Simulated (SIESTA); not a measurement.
The system is SiS2.

```
S Si
1.0
    -2.77961    2.77961    4.33698
     2.77961   -2.77961    4.33698
     2.77961    2.77961   -4.33698
S Si
4 2
Cartesian
  1.3898 1.5732 3.2527
  1.5732 -1.3898 5.4212
  1.2064 4.1694 1.0842
  1.3898 1.2064 -1.0842
  0.0000 0.0000 0.0000
  0.0000 2.7796 2.1685
```

The cell comes from a database or a generator and needn't be the stable form of this composition.

Base run:

| Quantity | Value |
| --- | --- |
| Program | SIESTA 5.4.2 |
| Functional | PBEsol |
| Potentials or basis | PseudoDojo 0.4 standard (PBEsol files) |
| Basis | DZP (energy shift 0.003 Ry) |
| Grid cutoff | 500 Ry |
| Energy shift | 0.003 Ry |
| k mesh | 7 × 7 × 7 |
| Occupations | fermi-dirac, width 0.05 eV |
| Spin | no spin polarisation |

Its results: band gap on the k mesh 3.03 eV, indirect (least direct gap 3.20 eV); pressure 1.4 GPa; largest force 0.522 eV/Å.

Task: The run is repeated on the same cell with these changes: functional from PBEsol to LDA; potentials or basis from PseudoDojo 0.4 standard (PBEsol files) to PseudoDojo 0.4 standard (LDA files). What comes out?

Result: Band gap on the k mesh 2.97 eV, indirect (least direct gap 3.14 eV); pressure -0.5 GPa; largest force 0.385 eV/Å.

Caveats: the basis of atomic orbitals isn't converged, which shifts pressures, moduli and gaps.

A k mesh can miss the band edges.

Not every run made on this cell is shown here.

Wall time of the runs with 6 atoms in the input: LDA band structure, 36 s; PBEsol band structure, 37 s. They ran on one thread of Arm Neoverse V2. Launch command of the longer: `siesta SiS2.fdf > SiS2.out 2>&1`. Each time covers all that its run computed. The hosts were shared with other jobs, which can slow a run.
